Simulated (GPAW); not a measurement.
# BaFeO3 (Pm-3m) in GPAW: a series of runs

One crystal, BaFeO3, is run at these levels: PBEsol, PBEsol+U; tasks: band structure.

All numbers are computed with GPAW 26.7.0; they aren't measurements. Logs are shortened: lines on timing, memory, paths and dates and some standing lists are left out, and cuts for length are marked. The log counts tension as positive stress, the text compression.

### Step 1. Starting point

Symmetry: Pm-3m, No. 221, cubic system. Conventional cell: a = 4.020 Å, b = 4.020 Å, c = 4.020 Å, α = 90.00°, β = 90.00°, γ = 90.00°. Ba (site symmetry m-3m) has 12 O at 2.84 Å as nearest neighbours. Around Fe (site symmetry m-3m) lie 6 O at 2.01 Å. O (site symmetry 4/mmm) has 2 Fe at 2.01 Å as nearest neighbours.

### Step 2. Band structure, PBEsol, collinear spin, ferromagnetic start

run.py reads:

```python
from ase import Atoms
from ase.dft.bandgap import bandgap
from ase.io import write
from ase.units import GPa
from gpaw import GPAW, PW, setup_paths

setup_paths.insert(0, '.')

atoms = Atoms(['Ba', 'Fe', 'O', 'O', 'O'],
              cell=[[4.02, 0.0, 0.0],
                    [0.0, 4.02, 0.0],
                    [0.0, 0.0, 4.02]],
              scaled_positions=[[0.0, 0.0, 0.0],
                                [0.5, 0.5, 0.5],
                                [0.5, 0.0, 0.5],
                                [0.0, 0.5, 0.5],
                                [0.5, 0.5, 0.0]],
              pbc=True)
atoms.set_initial_magnetic_moments([0.0, 3.0, 0.0, 0.0, 0.0])

calc = GPAW(mode=PW(800),
            xc='PBEsol',
            kpts={'size': (6, 6, 6), 'gamma': True},
            occupations={'name': 'fermi-dirac', 'width': 0.05},
            nbands=33,
            convergence={'density': 1e-05, 'energy': 1e-05},
            maxiter=150,
            txt='gpaw.txt')
atoms.calc = calc
energy = atoms.get_potential_energy()
forces = atoms.get_forces()
stress = atoms.get_stress()
calc.write('gs.gpw')
write('result.traj', atoms)
print(f'Energy: {energy:.6f} eV')
print('Forces (eV/A):')
print(forces.round(4))
print('Stress (GPa):', (stress / GPa).round(3))
print('Moments:', calc.get_magnetic_moments().round(3))
print('Fermi level:', round(calc.get_fermi_level(), 4), 'eV')
print(f'Gap: {bandgap(calc)[0]:.4f} eV, direct: {bandgap(calc, direct=True)[0]:.4f} eV')

path = atoms.cell.bandpath('GXMGRX,MR', npoints=60, eps=1e-4)
bs_calc = calc.fixed_density(kpts=path, symmetry='off', nbands=49,
                             convergence={'bands': 'CBM+6.0', 'eigenstates': 1e-6}, txt='bands.txt')
bs = bs_calc.band_structure()
bs.write('bs.json')
print(f'Gap on the path: {bandgap(bs_calc)[0]:.4f} eV')
```

Potentials or basis: PAW data sets generated in the run's folder for this functional, pw.

Run with:

```console
gpaw-setup -f PBEsol Ba Fe O
OMP_NUM_THREADS=1 python run.py
```

gpaw.txt:

```text
__  _  _
 | _ |_)|_||  |
 |__||  | ||/\| - 26.7.0

Input parameters:
  mode=PW(ecut=800.0),
  convergence={'density': 1e-05, 'energy': 1e-05},
  kpts=MonkhorstPack(size=(6, 6, 6), gamma=True),
  maxiter=150,
  nbands=33,
  occupations=Occupations(name='fermi-dirac', width=0.05),
  xc=XC(name='PBEsol')

Diagonalizing LCAO Hamiltonian
Converting LCAO to pw mode
   .---------.
  /|         |
 * |         |
 | |         |
 |O|   Fe    |
 | .--O------.
 |/    O    /
 Ba--------*

Atoms  # Å, Bohr magnetons
|   | symbol |        x |        y |        z |    initial magnetic moments |
|---|--------|----------|----------|----------|-----------------------------|
| 0 |     Ba | 0.000000 | 0.000000 | 0.000000 | ( 0.0000,  0.0000,  0.0000) |
| 1 |     Fe | 2.010000 | 2.010000 | 2.010000 | ( 0.0000,  0.0000,  3.0000) |
| 2 |      O | 2.010000 | 0.000000 | 2.010000 | ( 0.0000,  0.0000,  0.0000) |
| 3 |      O | 0.000000 | 2.010000 | 2.010000 | ( 0.0000,  0.0000,  0.0000) |
| 4 |      O | 2.010000 | 2.010000 | 0.000000 | ( 0.0000,  0.0000,  0.0000) |

Unit cell  # Å
| periodic |        x |        y |        z |  lengths |    angles |
|----------|----------|----------|----------|----------|-----------|
|      yes | 4.020000 | 0.000000 | 0.000000 | 4.020000 | 90.000000 |
|      yes | 0.000000 | 4.020000 | 0.000000 | 4.020000 | 90.000000 |
|      yes | 0.000000 | 0.000000 | 4.020000 | 4.020000 | 90.000000 |

Number of symmetries: 48
Symmetry operations  # r_c * U_cc + t_c -> r_c
|    | kind |            matrix            |
|----|------|------------------------------|
|  0 |  E   |  1, 0, 0,  0, 1, 0,  0, 0, 1 |
|  1 |  σ   |  1, 0, 0,  0, 1, 0,  0, 0,-1 |
|  2 |  σ   |  1, 0, 0,  0, 0, 1,  0, 1, 0 |
|  3 |  C4  |  1, 0, 0,  0, 0, 1,  0,-1, 0 |
|  4 |  C4  |  1, 0, 0,  0, 0,-1,  0, 1, 0 |
|  5 |  σ   |  1, 0, 0,  0, 0,-1,  0,-1, 0 |
|  6 |  σ   |  1, 0, 0,  0,-1, 0,  0, 0, 1 |
|  7 |  C2  |  1, 0, 0,  0,-1, 0,  0, 0,-1 |
|  8 |  σ   |  0, 1, 0,  1, 0, 0,  0, 0, 1 |
|  9 |  C2  |  0, 1, 0,  1, 0, 0,  0, 0,-1 |
| 10 |  C3  |  0, 1, 0,  0, 0, 1,  1, 0, 0 |
| 11 |  S6  |  0, 1, 0,  0, 0, 1, -1, 0, 0 |
| 12 |  S6  |  0, 1, 0,  0, 0,-1,  1, 0, 0 |
| 13 |  C3  |  0, 1, 0,  0, 0,-1, -1, 0, 0 |
| 14 |  C4  |  0, 1, 0, -1, 0, 0,  0, 0, 1 |
| 15 |  S4  |  0, 1, 0, -1, 0, 0,  0, 0,-1 |
| 16 |  C3  |  0, 0, 1,  1, 0, 0,  0, 1, 0 |
| 17 |  S6  |  0, 0, 1,  1, 0, 0,  0,-1, 0 |
| 18 |  σ   |  0, 0, 1,  0, 1, 0,  1, 0, 0 |
| 19 |  C4  |  0, 0, 1,  0, 1, 0, -1, 0, 0 |
| 20 |  C2  |  0, 0, 1,  0,-1, 0,  1, 0, 0 |
| 21 |  S4  |  0, 0, 1,  0,-1, 0, -1, 0, 0 |
| 22 |  S6  |  0, 0, 1, -1, 0, 0,  0, 1, 0 |
| 23 |  C3  |  0, 0, 1, -1, 0, 0,  0,-1, 0 |
| 24 |  S6  |  0, 0,-1,  1, 0, 0,  0, 1, 0 |
| 25 |  C3  |  0, 0,-1,  1, 0, 0,  0,-1, 0 |
| 26 |  C4  |  0, 0,-1,  0, 1, 0,  1, 0, 0 |
| 27 |  σ   |  0, 0,-1,  0, 1, 0, -1, 0, 0 |
| 28 |  S4  |  0, 0,-1,  0,-1, 0,  1, 0, 0 |
| 29 |  C2  |  0, 0,-1,  0,-1, 0, -1, 0, 0 |
| 30 |  C3  |  0, 0,-1, -1, 0, 0,  0, 1, 0 |
| 31 |  S6  |  0, 0,-1, -1, 0, 0,  0,-1, 0 |
| 32 |  C4  |  0,-1, 0,  1, 0, 0,  0, 0, 1 |
[... 134 lines left out ...]

    Using partial waves for O as LCAO basis

Reference energy: -261879.778437  # eV

eigensolver:
  PPCG
  Converge bands: occupied
  niter=2

density mixing:
  MSR1-Mixer
  Pratt-step length: 0.05
  Maximum mixing coefficient: 0.75
  Old densities: 10
  SVD Regularization: 0.005
  Good broyden scale: 1.0
  Trust region scale: 1.0
  Backstep threshold: 4.0
  History deletion threshold: 6.0
  Fourier metric: weight=20.0, sigma=0.015

occupation numbers:
  Fermi-Dirac:
    width: 0.0500  # eV

poisson solver:
  ecut: 6400.0  # eV

xc functional:
  name: PBEsol with 2 nearest neighbor stencil

convergence criteria:
- Maximum integral of absolute [dens]ity change: 1e-05 electrons / valence electron
- Maximum [total energy] change in last 3 cyles: 1e-05 eV / valence electron
- Maximum integral of absolute [eigenst]ate change: 4e-08 eV^2 / valence electron
maximum number of iterations: 150

SCF iterations
|iter     | |      energy | eigst |  dens |  magmom |
|---------|-|-------------|-------|-------|---------|
|iter:   1| |  -41.740000 | +0.30 |       |  +3.0098|
|iter:   2| |  -39.729667 | -1.65 | -0.78 |  +3.0592|
|iter:   3| |  -38.671022 | -0.98 | -0.86 |  +3.3816|
|iter:   4| |  -37.904651 | -1.62 | -0.91 |  +3.3200|
|iter:   5| |  -37.705599 | -2.39 | -1.19 |  +3.4820|
|iter:   6| |  -37.740864 | -2.72 | -1.51 |  +3.8183|
|iter:   7| |  -37.740185 | -4.36 | -2.24 |  +3.8242|
|iter:   8| |  -37.740593 | -4.85 | -2.54 |  +3.8357|
|iter:   9| |  -37.740586 | -5.51 | -2.91 |  +3.8432|
|iter:  10| |  -37.740578c| -6.48 | -3.51 |  +3.8450|
|iter:  11| |  -37.740579c| -8.07c| -4.17 |  +3.8446|
|iter:  12| |  -37.740578c| -7.75c| -4.62 |  +3.8449|
|iter:  13| |  -37.740579c| -7.91c| -4.71 |  +3.8450|
|iter:  14| |  -37.740579c| -9.23c| -5.44c|  +3.8449|

Converged in 14 steps
Energy contributions relative to reference atoms: (reference = -261879.778437)

Energy contributions:
  Kinetic:          15.875320
  Coulomb:         -17.741853
  Zero:              0.787181
  External:          0.000000
  Xc:              -36.654810
  Entropy:          -0.012835
  Spinorbit:         0.000000
  ----------------------------
  Free energy:     -37.746996
  Extrapolated:    -37.740579

dipole moment: (-35.585627, -35.585627, -35.585627)  # |e|*Ang

Total magnetic moment: (0.000000, 0.000000, 3.844907)

Local magnetic moments
|        x |        y |        z |
|----------|----------|----------|
| 0.000000 | 0.000000 | 0.011244 |  # Ba   0
| 0.000000 | 0.000000 | 3.114828 |  # Fe   1
| 0.000000 | 0.000000 | 0.130356 |  # O    2
| 0.000000 | 0.000000 | 0.130356 |  # O    3
| 0.000000 | 0.000000 | 0.130356 |  # O    4

Fermi level: 7.100
Eigenvalues  # (at kpt = [0.000, 0.000, 0.000])
| band index |      eig [eV] | occ [0-1] |      eig [eV] | occ [0-1] |
|------------|---------------|-----------|---------------|-----------|
|          0 |       -17.812 |     1.000 |       -17.794 |     1.000 |
|        ... |               |           |               |           |
|         12 |         3.644 |     1.000 |         5.935 |     1.000 |
|         13 |         4.700 |     1.000 |         6.738 |     0.999 |
|         14 |         4.700 |     1.000 |         6.738 |     0.999 |
|         15 |         5.525 |     1.000 |         6.738 |     0.999 |
|         16 |         5.525 |     1.000 |         6.879 |     0.988 |
|         17 |         5.525 |     1.000 |         6.879 |     0.988 |
[... 8 lines left out ...]
|         26 |        14.910 |     0.000 |        15.077 |     0.000 |
|         27 |        17.153 |     0.000 |        17.901 |     0.000 |
|        ... |               |           |               |           |
|         32 |        25.568 |     0.000 |        26.092 |     0.000 |

No gap
No difference between direct/indirect transitions

Forces  # eV/Ang
|        x |        y |        z |
|----------|----------|----------|
|  0.00000 |  0.00000 |  0.00000 |  # Ba   0
| -0.00000 | -0.00000 |  0.00000 |  # Fe   1
|  0.00000 | -0.00000 |  0.00000 |  # O    2
| -0.00000 |  0.00000 |  0.00000 |  # O    3
|  0.00000 |  0.00000 | -0.00000 |  # O    4

Stress tensor  # eV/Ang^3
|         x |         y |        z |
|-----------|-----------|----------|
|  0.065259 | -0.000000 | 0.000000 |
| -0.000000 |  0.065259 | 0.000000 |
|  0.000000 |  0.000000 | 0.065259 |

# Writing to gs.gpw (mode='')
```

stdout:

```text
Energy: -37.740579 eV
Forces (eV/A):
[[ 0.  0.  0.]
 [-0. -0.  0.]
 [ 0. -0.  0.]
 [-0.  0.  0.]
 [ 0.  0. -0.]]
Stress (GPa): [10.456 10.456 10.456  0.     0.    -0.   ]
Moments: [0.011 3.115 0.13  0.13  0.13 ]
Fermi level: 7.1001 eV
Gap: 0.0000 eV, direct: 0.0000 eV
Gap on the path: 0.0000 eV
```

Run time: 4 min. Hardware: 1 thread of Arm Neoverse V2, shared host; peak memory 0.69 GiB.

What came out:

```
Free energy             : -37.7470 eV
Pressure                : -10.5 GPa
Band gap along the path : none (metal or under the smearing width)
Net moment              : 3.84 μB per cell
Site moments            : Ba +0.01; Fe +3.11; O +0.13 μB
```

Levels at the corners of the path, in eV from the Fermi level:
Spin up:
| point | band 17 | band 18 | band 19 | band 20 | band 21 | band 22 | band 23 |
| --- | --- | --- | --- | --- | --- | --- | --- |
| Γ | -1.57 | -1.57 | -0.70 | -0.70 | -0.70 | 4.80 | 4.80 |
| X | -1.38 | -1.38 | -0.72 | -0.72 | 0.02 | 6.70 | 7.26 |
| M | -1.36 | -1.16 | -1.16 | -0.63 | 2.10 | 7.49 | 7.81 |
| Γ | -1.57 | -1.57 | -0.70 | -0.70 | -0.70 | 4.80 | 4.80 |
| R | -0.56 | -0.56 | -0.56 | 2.11 | 2.11 | 6.30 | 6.30 |
| X | -1.38 | -1.38 | -0.72 | -0.72 | 0.02 | 6.70 | 7.26 |
| M | -1.36 | -1.16 | -1.16 | -0.63 | 2.10 | 7.49 | 7.81 |
| R | -0.56 | -0.56 | -0.56 | 2.11 | 2.11 | 6.30 | 6.30 |
Spin down:
```tsv
point	band 14	band 15	band 16	band 17	band 18	band 19
Γ	-0.36	-0.36	-0.36	-0.22	-0.22	-0.22
X	-1.97	-1.07	-1.07	-0.17	0.64	1.20
M	-1.01	-1.01	-0.19	1.11	1.11	1.25
Γ	-0.36	-0.36	-0.36	-0.22	-0.22	-0.22
R	-0.11	-0.11	-0.11	1.56	1.56	1.56
X	-1.97	-1.07	-1.07	-0.17	0.64	1.20
M	-1.01	-1.01	-0.19	1.11	1.11	1.25
R	-0.11	-0.11	-0.11	1.56	1.56	1.56
```

Caveat: spin-orbit coupling is left out, which moves the levels of the heavy elements; a cell with one magnetic atom can't hold antiferromagnetic order, which such compounds often take; semilocal functionals often make such compounds metallic where correlation or magnetic order opens a gap, which also shifts bond lengths.

### Step 3. Band structure, PBEsol+U, collinear spin, ferromagnetic start

Edit run.py of step 2 so:

```diff
@@ -24,2 +24,3 @@
             occupations={'name': 'fermi-dirac', 'width': 0.05},
+            setups={'Fe': ':d,1.0'},
             nbands=33,
```

Potentials or basis: PAW data sets generated in the run's folder for this functional, pw.

Run with:

```console
gpaw-setup -f PBEsol Ba Fe O
OMP_NUM_THREADS=1 python run.py
```

Wall time 4 min (1 thread of Arm Neoverse V2, shared host); peak memory 0.69 GiB.

It converged, with:

```
Free energy             : -37.2206 eV
Pressure                : -9.0 GPa
Band gap along the path : none (metal or under the smearing width)
Net moment              : 4.05 μB per cell
Site moments            : Ba +0.01; Fe +3.40; O +0.11 μB
```

Levels at the corners of the path, in eV from the Fermi level:
Spin up:
```
point  band 18  band 19  band 20  band 21  band 22  band 23
    Γ    -1.42    -0.55    -0.55    -0.55     4.92     4.92
    X    -1.23    -0.77    -0.77    -0.28     6.84     7.39
    M    -1.26    -1.26    -0.48     1.90     7.62     7.95
    Γ    -1.42    -0.55    -0.55    -0.55     4.92     4.92
    R    -0.41    -0.41     1.91     1.91     6.41     6.41
    X    -1.23    -0.77    -0.77    -0.28     6.84     7.39
    M    -1.26    -1.26    -0.48     1.90     7.62     7.95
    R    -0.41    -0.41     1.91     1.91     6.41     6.41
```
Spin down:
```tsv
point	band 13	band 14	band 15	band 16	band 17	band 18	band 19	band 20
Γ	-1.05	-0.25	-0.25	-0.25	0.12	0.12	0.12	0.93
X	-1.93	-1.86	-0.97	-0.97	0.17	0.94	1.50	1.50
M	-2.68	-0.90	-0.90	-0.08	1.42	1.42	1.56	1.58
Γ	-1.05	-0.25	-0.25	-0.25	0.12	0.12	0.12	0.93
R	-2.46	0.00	0.00	0.00	1.86	1.86	1.86	4.21
X	-1.93	-1.86	-0.97	-0.97	0.17	0.94	1.50	1.50
M	-2.68	-0.90	-0.90	-0.08	1.42	1.42	1.56	1.58
R	-2.46	0.00	0.00	0.00	1.86	1.86	1.86	4.21
```

Caveat: spin-orbit coupling is left out, which moves the levels of the heavy elements; a cell with one magnetic atom can't hold antiferromagnetic order, which such compounds often take.

### Step 4. Band structure, PBEsol+U, collinear spin, ferromagnetic start

Edit run.py of step 3 so:

```diff
@@ -24,3 +24,3 @@
             occupations={'name': 'fermi-dirac', 'width': 0.05},
-            setups={'Fe': ':d,1.0'},
+            setups={'Fe': ':d,2.0'},
             nbands=33,
```

Run with:

```console
gpaw-setup -f PBEsol Ba Fe O
OMP_NUM_THREADS=1 python run.py
```

Run time: 3.9 min. Hardware: 1 thread of Arm Neoverse V2, shared host; peak memory 0.69 GiB.

It converged, with:

- Free energy: -36.7762 eV
- Pressure: -8.1 GPa
- Band gap along the path: none (metal or under the smearing width)
- Net moment: 4.08 μB per cell
- Site moments: Ba +0.01; Fe +3.57; O +0.09 μB

Levels at the corners of the path, in eV from the Fermi level:
Spin up:
```csv
point,band 18,band 19,band 20,band 21,band 22,band 23
Γ,-1.33,-0.46,-0.46,-0.46,4.99,4.99
X,-1.15,-0.81,-0.81,-0.59,6.91,7.46
M,-1.17,-1.17,-0.38,1.68,7.68,8.02
Γ,-1.33,-0.46,-0.46,-0.46,4.99,4.99
R,-0.31,-0.31,1.69,1.69,6.45,6.45
X,-1.15,-0.81,-0.81,-0.59,6.91,7.46
M,-1.17,-1.17,-0.38,1.68,7.68,8.02
R,-0.31,-0.31,1.69,1.69,6.45,6.45
```
Spin down:
| point | band 13 | band 14 | band 15 | band 16 | band 17 | band 18 | band 19 | band 20 |
| --- | --- | --- | --- | --- | --- | --- | --- | --- |
| Γ | -1.02 | -0.23 | -0.23 | -0.23 | 0.42 | 0.42 | 0.42 | 1.18 |
| X | -1.83 | -1.83 | -0.95 | -0.95 | 0.49 | 1.18 | 1.75 | 1.75 |
| M | -2.60 | -0.87 | -0.87 | -0.05 | 1.69 | 1.69 | 1.78 | 1.87 |
| Γ | -1.02 | -0.23 | -0.23 | -0.23 | 0.42 | 0.42 | 0.42 | 1.18 |
| R | -2.36 | 0.03 | 0.03 | 0.03 | 2.13 | 2.13 | 2.13 | 4.38 |
| X | -1.83 | -1.83 | -0.95 | -0.95 | 0.49 | 1.18 | 1.75 | 1.75 |
| M | -2.60 | -0.87 | -0.87 | -0.05 | 1.69 | 1.69 | 1.78 | 1.87 |
| R | -2.36 | 0.03 | 0.03 | 0.03 | 2.13 | 2.13 | 2.13 | 4.38 |

Caveat: spin-orbit coupling is left out, which moves the levels of the heavy elements; a cell with one magnetic atom can't hold antiferromagnetic order, which such compounds often take.

### Step 5. Overview

| level | U | pressure (GPa) | moment (μB) |
| --- | --- | --- | --- |
| PBEsol | - | -10.5 | 3.84 |
| PBEsol+U | Fe d U = 1 eV | -9.0 | 4.05 |
| PBEsol+U | Fe d U = 2 eV | -8.1 | 4.08 |

Alike in all rows: task band structure; potentials or basis PAW data sets generated in the run's folder for this functional, pw; spin collinear, ferromagnetic start; cell as given; k mesh 6 × 6 × 6; cutoff (eV) 800; smearing fermi-dirac 0.05 eV.

The pressure there spans -10.5 GPa (PBEsol) to -8.1 GPa (PBEsol+U); a positive pressure means that this level wants a larger cell, a negative one a smaller.

Caveats: spin-orbit coupling is left out, which moves the levels of the heavy elements; a cell with one magnetic atom can't hold antiferromagnetic order, which such compounds often take; semilocal functionals often make such compounds metallic where correlation or magnetic order opens a gap, which also shifts bond lengths (some runs).

Total energies depend on the potentials used, so only differences within one code and one set of settings carry meaning.
